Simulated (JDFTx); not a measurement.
# LaP (Fm-3m) in JDFTx: runs at scaled volumes

Single points of LaP at other volumes, in PBEsol.

All numbers are computed with JDFTx 1.7.0 (patched build); they aren't measurements. Logs are shortened: lines on timing, memory, paths and dates and some standing lists are left out, and cuts for length are marked. The log counts tension as positive stress, the text compression.

### 1 The undisturbed crystal

It takes space group Fm-3m (No. 225, cubic). Conventional cell: a = 6.025 Å, b = 6.025 Å, c = 6.025 Å, α = 90.00°, β = 90.00°, γ = 90.00°. La (site symmetry m-3m) has 6 P at 3.01 Å as nearest neighbours. P (site symmetry m-3m) is surrounded by 6 La at 3.01 Å.

### 2 Equation of state, PBEsol, 25.70 Å³/atom (volume scaled by 0.94)

The input, LaP.in:

```
lattice \
    0.0000000000     5.5765877511     5.5765877511 \
    5.5765877511     0.0000000000     5.5765877511 \
    5.5765877511     5.5765877511     0.0000000000
coords-type Lattice
ion La     0.0000000000     0.0000000000     0.0000000000 1
ion P      0.5000000000     0.5000000000     0.5000000000 1

ion-species pseudo/La.upf
ion-species pseudo/P.upf
elec-cutoff 55 440
elec-ex-corr gga-PBEsol
kpoint-folding 8 8 8
elec-smearing Fermi 0.0018374661
elec-n-bands 14
electronic-SCF nIterations 100 energyDiffThreshold 1e-09
electronic-minimize nIterations 30 energyDiffThreshold 1e-7
forces-output-coords Cartesian

dump-name run.$VAR
dump End Ecomponents EigStats BandEigs Kpoints Forces Stress
```

Potentials or basis: PseudoDojo-SR-PBEsol-0.4.1-standard with smoothed tails.

The run is started by

```console
$ jdftx -c 1 -i LaP.in -o LaP.out
```

The log of the run:

```text
*************** JDFTx 1.7.0 (patched build) ***************

Input parsed successfully to the following command list (including defaults):
[... the input with its defaults ...]

---------- Setting up symmetries ----------

Found 48 point-group symmetries of the bravais lattice
Found 48 space-group symmetries with basis
Applied RMS atom displacement 0 bohrs to make symmetries exact.

---------- Initializing the Grid ----------
R =
[            0      5.57659      5.57659  ]
[      5.57659            0      5.57659  ]
[      5.57659      5.57659            0  ]
unit cell volume = 346.845
G =
[  -0.563354   0.563354   0.563354  ]
[   0.563354  -0.563354   0.563354  ]
[   0.563354   0.563354  -0.563354  ]
Minimum fftbox size, Smin = [  76  76  76  ]
Chosen fftbox size, S = [  80  80  80  ]

---------- Initializing tighter grid for wavefunction operations ----------
R =
[            0      5.57659      5.57659  ]
[      5.57659            0      5.57659  ]
[      5.57659      5.57659            0  ]
unit cell volume = 346.845
G =
[  -0.563354   0.563354   0.563354  ]
[   0.563354  -0.563354   0.563354  ]
[   0.563354   0.563354  -0.563354  ]
Minimum fftbox size, Smin = [  56  56  56  ]
Chosen fftbox size, S = [  56  56  56  ]

---------- Exchange Correlation functional ----------
Initalized PBEsol GGA exchange.
Initalized PBEsol GGA correlation.

---------- Setting up pseudopotentials ----------
Width of ionic core gaussian charges (only for fluid interactions / plotting) set to 0

Reading pseudopotential file 'pseudo/La.upf':
  'La' pseudopotential, 'PBESOL' functional
  Generated using ONCVPSP code by D. R. Hamann
  11 valence electrons, 4 orbitals, 8 projectors, 1001 radial grid points, with lMax = 3
    5S    l: 0   occupation:  2.0   eigenvalue: -1.431316
    5P    l: 1   occupation:  6.0   eigenvalue: -0.823160
    5D    l: 2   occupation:  1.0   eigenvalue: -0.114022
    6S    l: 0   occupation:  2.0   eigenvalue: -0.136164
  Core radius for overlap checks: 1.97 bohrs.

Reading pseudopotential file 'pseudo/P.upf':
  'P' pseudopotential, 'PBESOL' functional
  Generated using ONCVPSP code by D. R. Hamann
  5 valence electrons, 2 orbitals, 6 projectors, 1001 radial grid points, with lMax = 2
    3S    l: 0   occupation:  2.0   eigenvalue: -0.511448
    3P    l: 1   occupation:  3.0   eigenvalue: -0.201377
  Core radius for overlap checks: 1.66 bohrs.

Initialized 2 species with 2 total atoms.

Folded 1 k-points by 8x8x8 to 512 k-points.

---------- Setting up k-points, bands, fillings ----------
Reduced to 29 k-points under symmetry.
Computing the number of bands and number of electrons
Calculating initial fillings.
nElectrons:  16.000000   nBands: 14   nStates: 29

----- Setting up reduced wavefunction bases (one per k-point) -----
average nbasis = 6756.932 , ideal nbasis = 6757.307

---------- Setting up ewald sum ----------
Optimum gaussian width for ewald sums = 2.532790 bohr.
Real space sum over 1331 unit cells with max indices [  5  5  5  ]
Reciprocal space sum over 2197 terms with max indices [  6  6  6  ]

---------- Allocating electronic variables ----------
Initializing wave functions:  linear combination of atomic orbitals
La pseudo-atom occupations:   s ( 2 2 )  p ( 6 )  d ( 1 )
P pseudo-atom occupations:   s ( 2 )  p ( 3 )
	FillingsUpdate:  mu: +0.409586595  nElectrons: 16.000000
LCAOMinimize: Iter:   0  F: -38.6187274666777611  |grad|_K:  4.316e-03  alpha:  1.000e+00
	FillingsUpdate:  mu: +0.386418193  nElectrons: 16.000000
LCAOMinimize: Iter:   1  F: -38.6431311639637229  |grad|_K:  5.210e-04  alpha:  3.374e-01  linmin: -3.836e-01  cgtest:  9.571e-01
LCAOMinimize: Encountered beta<0, resetting CG.
[... 6 lines of inner loops ...]
LCAOMinimize: Iter:   4  F: -38.6434883463261585  |grad|_K:  8.096e-07  alpha:  4.677e-01  linmin:  2.828e-05  cgtest: -8.086e-05
	FillingsUpdate:  mu: +0.382238929  nElectrons: 16.000000
LCAOMinimize: Iter:   5  F: -38.6434883480031672  |grad|_K:  1.657e-08  alpha:  7.844e-01  linmin: -1.513e-03  cgtest:  7.029e-03
LCAOMinimize: Converged (|Delta F|<1.000000e-06 for 2 iters).

-------- Electronic minimization -----------
Will mix electronic density at each iteration.
	FillingsUpdate:  mu: +0.382238929  nElectrons: 16.000000
	FillingsUpdate:  mu: +0.371408664  nElectrons: 16.000000
SCF: Cycle:  0   F: -38.674619323621684   dF: -3.113e-02   |Residual|: 3.452e-02   |deigs|: 3.436e-02
	FillingsUpdate:  mu: +0.366359389  nElectrons: 16.000000
SCF: Cycle:  1   F: -38.677580150081219   dF: -2.961e-03   |Residual|: 1.493e-02   |deigs|: 5.461e-03
	FillingsUpdate:  mu: +0.363926204  nElectrons: 16.000000
SCF: Cycle:  2   F: -38.679000171889470   dF: -1.420e-03   |Residual|: 4.516e-03   |deigs|: 3.057e-03
	FillingsUpdate:  mu: +0.363084466  nElectrons: 16.000000
SCF: Cycle:  3   F: -38.680136513577850   dF: -1.136e-03   |Residual|: 1.660e-03   |deigs|: 1.860e-03
	FillingsUpdate:  mu: +0.362274789  nElectrons: 16.000000
SCF: Cycle:  4   F: -38.681263848767152   dF: -1.127e-03   |Residual|: 1.089e-03   |deigs|: 2.083e-03
	FillingsUpdate:  mu: +0.361531662  nElectrons: 16.000000
SCF: Cycle:  5   F: -38.682324115731447   dF: -1.060e-03   |Residual|: 1.286e-03   |deigs|: 3.783e-03
	FillingsUpdate:  mu: +0.360695808  nElectrons: 16.000000
SCF: Cycle:  6   F: -38.683202775916818   dF: -8.787e-04   |Residual|: 5.082e-03   |deigs|: 5.330e-03
	FillingsUpdate:  mu: +0.360256236  nElectrons: 16.000000
SCF: Cycle:  7   F: -38.683969768856855   dF: -7.670e-04   |Residual|: 3.690e-03   |deigs|: 6.415e-03
	FillingsUpdate:  mu: +0.359704190  nElectrons: 16.000000
SCF: Cycle:  8   F: -38.684718206553498   dF: -7.484e-04   |Residual|: 5.172e-03   |deigs|: 7.553e-03
	FillingsUpdate:  mu: +0.359203857  nElectrons: 16.000000
SCF: Cycle:  9   F: -38.685343160433874   dF: -6.250e-04   |Residual|: 6.936e-03   |deigs|: 6.552e-03
	FillingsUpdate:  mu: +0.358737414  nElectrons: 16.000000
[... 65 further cycles ...]
SCF: Cycle: 75   F: -38.687379692526598   dF: -3.093e-09   |Residual|: 2.138e-05   |deigs|: 2.156e-04
	FillingsUpdate:  mu: +0.356531131  nElectrons: 16.000000
SCF: Cycle: 76   F: -38.687379694940091   dF: -2.413e-09   |Residual|: 9.825e-06   |deigs|: 1.651e-04
	FillingsUpdate:  mu: +0.356531173  nElectrons: 16.000000
SCF: Cycle: 77   F: -38.687379696835173   dF: -1.895e-09   |Residual|: 7.642e-06   |deigs|: 1.278e-04
	FillingsUpdate:  mu: +0.356531309  nElectrons: 16.000000
SCF: Cycle: 78   F: -38.687379698659328   dF: -1.824e-09   |Residual|: 5.373e-06   |deigs|: 1.322e-04
	FillingsUpdate:  mu: +0.356531367  nElectrons: 16.000000
SCF: Cycle: 79   F: -38.687379700069940   dF: -1.411e-09   |Residual|: 2.083e-06   |deigs|: 1.297e-04
	FillingsUpdate:  mu: +0.356531358  nElectrons: 16.000000
SCF: Cycle: 80   F: -38.687379701467286   dF: -1.397e-09   |Residual|: 6.178e-07   |deigs|: 1.949e-04
	FillingsUpdate:  mu: +0.356531368  nElectrons: 16.000000
SCF: Cycle: 81   F: -38.687379702538713   dF: -1.071e-09   |Residual|: 3.086e-07   |deigs|: 1.264e-04
	FillingsUpdate:  mu: +0.356531378  nElectrons: 16.000000
SCF: Cycle: 82   F: -38.687379703740923   dF: -1.202e-09   |Residual|: 3.363e-07   |deigs|: 1.722e-04
	FillingsUpdate:  mu: +0.356531365  nElectrons: 16.000000
SCF: Cycle: 83   F: -38.687379704609199   dF: -8.683e-10   |Residual|: 5.554e-07   |deigs|: 1.337e-04
	FillingsUpdate:  mu: +0.356531362  nElectrons: 16.000000
SCF: Cycle: 84   F: -38.687379705452777   dF: -8.436e-10   |Residual|: 1.022e-06   |deigs|: 2.817e-04
SCF: Converged (|Delta E|<1.000000e-09 for 2 iters).

Setting wave functions to eigenvectors of Hamiltonian

# Stress tensor in Cartesian coordinates [Eh/a0^3]:
[ -0.000104725            0            0  ]
[            0 -0.000104725            0  ]
[            0            0 -0.000104725  ]

# Ionic positions in lattice coordinates:
ion La   0.000000000000000   0.000000000000000   0.000000000000000 1
ion P   0.500000000000000   0.500000000000000   0.500000000000000 1

# Forces in Cartesian coordinates:
force La  -0.000000000000000  -0.000000000000000   0.000000000000000 1
force P   0.000000000000000  -0.000000000000000   0.000000000000000 1

# Energy components:
   Eewald =      -35.3827696873487199
       EH =        3.9584576661762103
     Eloc =      -16.2078150737403952
      Enl =        4.8312434775803563
      Exc =      -10.4234134338258730
 Exc_core =        3.4604626560550238
       KE =       11.0765786772767214
-------------------------------------
     Etot =      -38.6872557178266732
       TS =        0.0001239876261062
-------------------------------------
        F =      -38.6873797054527770

IonicMinimize: Iter:   0  F: -38.687379705452777  |grad|_K:  9.316e-41
IonicMinimize: Converged (|grad|_K<1.000000e-04).

#--- Lowdin population analysis ---
# oxidation-state La +0.491
# oxidation-state P -0.372

Dumping 'run.eigStats' ...
	eMin: -0.800447 at state 0 ( [ +0.000000 +0.000000 +0.000000 ] spin 0 )
	HOMO: +0.355567 at state 20 ( [ +0.000000 +0.500000 +0.500000 ] spin 0 )
	mu  : +0.356531
	LUMO: +0.361121 at state 0 ( [ +0.000000 +0.000000 +0.000000 ] spin 0 )
	eMax: +0.576668 at state 20 ( [ +0.000000 +0.500000 +0.500000 ] spin 0 )
	HOMO-LUMO gap: +0.005554
	Optical gap  : +0.025002 at state 12 ( [ +0.000000 +0.250000 +0.250000 ] spin 0 )
Done!
[note: the HOMO, LUMO and gaps printed at the end count levels as full or empty at half filling, so they show a gap where a level is partly filled]
```

Run time: 7.4 min. Hardware: 1 thread of AMD EPYC 9R45 (Zen 5), shared host; peak memory 0.29 GiB.

Results:

```
Free energy            : -1052.7372 eV
Pressure               : 3.1 GPa
Band gap on the k mesh : none (metal or under the smearing width)
Loewdin charges        : La +0.49; P -0.37 e
```

### 3 Equation of state, PBEsol, 26.25 Å³/atom (volume scaled by 0.96)

LaP.in: that of step 2 with these lines changed.

```diff
@@ -1,5 +1,5 @@
 lattice \
-    0.0000000000     5.5765877511     5.5765877511 \
-    5.5765877511     0.0000000000     5.5765877511 \
-    5.5765877511     5.5765877511     0.0000000000
+    0.0000000000     5.6158607899     5.6158607899 \
+    5.6158607899     0.0000000000     5.6158607899 \
+    5.6158607899     5.6158607899     0.0000000000
 coords-type Lattice
```

Potentials or basis: PseudoDojo-SR-PBEsol-0.4.1-standard with smoothed tails.

The run is started by

```console
$ jdftx -c 1 -i LaP.in -o LaP.out
```

Run time: 7.8 min. Hardware: 1 thread of AMD EPYC 9R45 (Zen 5), shared host; peak memory 0.29 GiB.

It converged, with:

| Item | Value |
| --- | --- |
| Free energy | -1052.7521 eV |
| Pressure | 1.3 GPa |
| Band gap on the k mesh | none (metal or under the smearing width) |
| Loewdin charges | La +0.52; P -0.40 e |

### 4 Equation of state, PBEsol, 26.79 Å³/atom (volume scaled by 0.98)

LaP.in: that of step 3 with these lines changed.

```diff
@@ -1,5 +1,5 @@
 lattice \
-    0.0000000000     5.6158607899     5.6158607899 \
-    5.6158607899     0.0000000000     5.6158607899 \
-    5.6158607899     5.6158607899     0.0000000000
+    0.0000000000     5.6545920881     5.6545920881 \
+    5.6545920881     0.0000000000     5.6545920881 \
+    5.6545920881     5.6545920881     0.0000000000
 coords-type Lattice
```

The run is started by

```console
$ jdftx -c 1 -i LaP.in -o LaP.out
```

Wall time 8.1 min (1 thread of AMD EPYC 9R45 (Zen 5), shared host); peak memory 0.29 GiB.

It converged, with:

* Free energy: -1052.7552 eV
* Pressure: -0.3 GPa
* Band gap on the k mesh: none (metal or under the smearing width)
* Loewdin charges: La +0.55; P -0.43 e
